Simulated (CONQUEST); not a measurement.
GaP:

```xyz
4
Lattice="3.8541 0.0000 0.0000 0.0000 3.8541 0.0000 0.0000 0.0000 5.4505" Properties=species:S:1:pos:R:3 pbc="T T T"
Ga    0.0000    0.0000    0.0000
Ga    1.9270    1.9270    2.7252
P     0.0000    1.9270    1.3626
P     1.9270    0.0000    4.0879
```

Base run:

| Item | Value |
| --- | --- |
| Program | CONQUEST 1.3 |
| Functional | PBE |
| Potentials or basis | PseudoDojo NC PBE, SZP, grid cutoff 120 Ha |
| k mesh | 5 × 5 × 4 |
| Occupations | fermi-dirac, width 0.05 eV |
| Spin | no spin polarisation |

Its results: band gap on the k mesh 1.67 eV; pressure 6.8 GPa.

The run is repeated on the same cell with these changes: k mesh from 5 × 5 × 4 to 4 × 4 × 3. What comes out?

Band gap on the k mesh 1.74 eV; pressure 6.9 GPa.

Caveats: the atomic basis is small; an odd mesh through Γ misses points on the zone boundary, where band edges often lie; the basis of atomic orbitals isn't converged, which shifts pressures, moduli and gaps; the run breaks the cell's symmetry a little.

Time and hardware: of two timed runs behind this (PBE single point), the shorter needed 19 s of wall time and the longer 21 s, on one thread of Intel Xeon 6975P-C (Granite Rapids). Launch command: `Conquest`. The hosts were shared with other jobs, which can slow a run.
